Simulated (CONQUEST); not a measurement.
Crystal: CdS (Hawleyite).

```
Cd S
1.0
     4.12455    0.00000    0.00000
     0.00000    4.12455    0.00000
     0.00000    0.00000    5.83300
Cd S
2 2
Direct
  0.00000 0.00000 0.00000
  0.50000 0.50000 0.50000
  0.00000 0.50000 0.25000
  0.50000 0.00000 0.75000
```

```yaml
Program: CONQUEST 1.3
Task: single point
Functional: PBE
Potentials_or_basis: PseudoDojo NC PBE, DZP, grid cutoff 120 Ha
k_mesh: 7 × 7 × 5
Occupations: fermi-dirac, width 0.05 eV
Spin: no spin polarisation
```

On this cell: pressure 3.8 GPa; largest force zero by symmetry; band gap on the k mesh 1.32 eV.

The same run follows on a disturbed copy (atoms moved at random, drawn with an rms of 0.05 Å):

```xyz
4
Lattice="4.1246 0.0000 0.0000 0.0000 4.1246 0.0000 0.0000 0.0000 5.8330" Properties=species:S:1:pos:R:3 pbc="T T T"
Cd    0.0108    4.0570    0.0351
Cd    2.0731    1.9947    2.9516
S     2.0526    0.0033    4.3626
S     4.1149    2.0656    1.4461
```

Task: What does the disturbed cell give?

Result: The energy moves by +12.6 meV/atom; pressure 4.0 GPa; largest force 0.594 eV/Å; band gap on the k mesh 1.30 eV.

Forces in eV/Å, atoms in the order of the input:
```
Cd  -0.097  0.476 -0.342
Cd  -0.097  0.476 -0.342
S    0.096 -0.485  0.329
S    0.096 -0.485  0.329
```

Caveats: the box holds several primitive cells, so bands are folded and the points are those of the box's own zone; the basis of atomic orbitals isn't converged, which shifts pressures, moduli and gaps; the run breaks the cell's symmetry a little (some runs).

Time and hardware: of two timed runs behind this (PBE single point), the shorter took 31 s of wall time and the longer 32 s, on one thread of Intel Xeon 6975P-C (Granite Rapids). Launch command: `Conquest`. The hosts were shared with other jobs, which can slow a run.
